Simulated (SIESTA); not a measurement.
## InP in SIESTA: convergence with ElectronicTemperature

InP:

```xyz
2
Lattice="0.0000 2.9305 2.9305 2.9305 0.0000 2.9305 2.9305 2.9305 0.0000" Properties=species:S:1:pos:R:3 pbc="T T T"
In   -0.0592   -0.0125   -0.0019
P     4.4281    4.4563    4.3997
```

The cell isn't the ideal one: atoms moved at random, drawn with an rms of 0.05 Å.

| Quantity | Value |
| --- | --- |
| Program | SIESTA 5.4.2 |
| Task | single point |
| Functional | PBE |
| Potentials or basis | PseudoDojo 0.4 standard (PBE files) |
| Basis | DZP (energy shift 0.002 Ry; radii capped at 9.5 bohr) |
| Grid cutoff | 500 Ry |
| Energy shift | 0.002 Ry |
| k mesh | 6 × 6 × 6 |
| Occupations | fermi-dirac, width 0.5 eV |
| Spin | no spin polarisation |

These are the settings of the first run; the series varies ElectronicTemperature, with any setting tied to it.

Hardware: 1 thread of Arm Neoverse V1 (shared host).

```tsv
ElectronicTemperature	energy less the tightest run, at zero smearing (meV/atom)	pressure (GPa)	largest force (eV/Å)	gap on the mesh (eV)	SCF cycles	CPU time (s)	peak memory (GiB)
0.5	33.09	5.08	1.050	0.616	9	36	0.25
0.3	5.21	4.57	1.089	0.604	9	36	0.25
0.2	0.92	4.46	1.101	0.601	9	36	0.25
0.1	0.07	4.40	1.105	0.600	9	36	0.25
0.05	0.00	4.39	1.105	0.600	9	36	0.25
0.025	0.00	4.39	1.106	0.600	9	36	0.25
0.01	0.00	4.39	1.106	0.600	9	36	0.25
```

Against the tightest run, the energy stays within 1 meV/atom from 0.2 on; the pressure stays within 0.1 GPa from 0.2 on; the largest force stays within 0.005 eV/Å from 0.2 on; the gap on the mesh stays within 0.01 eV from 0.3 on. The tightest run that finished is the yardstick and may itself not be fully converged.

Caveat, for the tightest run too: semicore shells carry a single zeta, which can move pressures by several GPa and volumes by a few percent; spin-orbit coupling is left out, which moves the levels of the heavy elements; the basis of atomic orbitals isn't converged, which shifts pressures, moduli and gaps.
